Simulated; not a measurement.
NaMgF3:

```
CELL_PARAMETERS angstrom
3.95084 0.00000 0.00000
0.00000 3.95084 0.00000
0.00000 0.00000 3.95084
ATOMIC_POSITIONS crystal
Mg 0.50000 0.50000 0.50000
Na 0.00000 0.00000 0.00000
F 0.00000 0.50000 0.50000
F 0.50000 0.00000 0.50000
F 0.50000 0.50000 0.00000
```

The cell comes from a database or a generator and needn't be the stable form of this composition.

Program: an electronic-structure code. Alike in all runs: task band structure; potentials or basis all-electron LAPW, scalar-relativistic; no spin polarisation; cell as given; k mesh 7 × 7 × 7; smearing fermi-dirac 0.05 eV; basis error allowed 0.002 eV/atom.

Task: Order these runs on this cell by their band gap on the k mesh, lowest first.
A. level PBEsol; cutoff (eV) 340
B. level r2SCAN; cutoff (eV) 341
C. level LDA; cutoff (eV) 340

Result: C (5.66 eV), A (5.87 eV), B (6.86 eV).

A k mesh can miss the band edges.

Not every run made on this cell is shown here.

Timing: 3 timed runs behind this (inputs of 5 atoms) took 11 to 15 s of wall time each, on 4 threads of Intel Xeon at 2.5 GHz (Skylake/Cascade Lake). The hosts were shared with other jobs. The program was a development build.
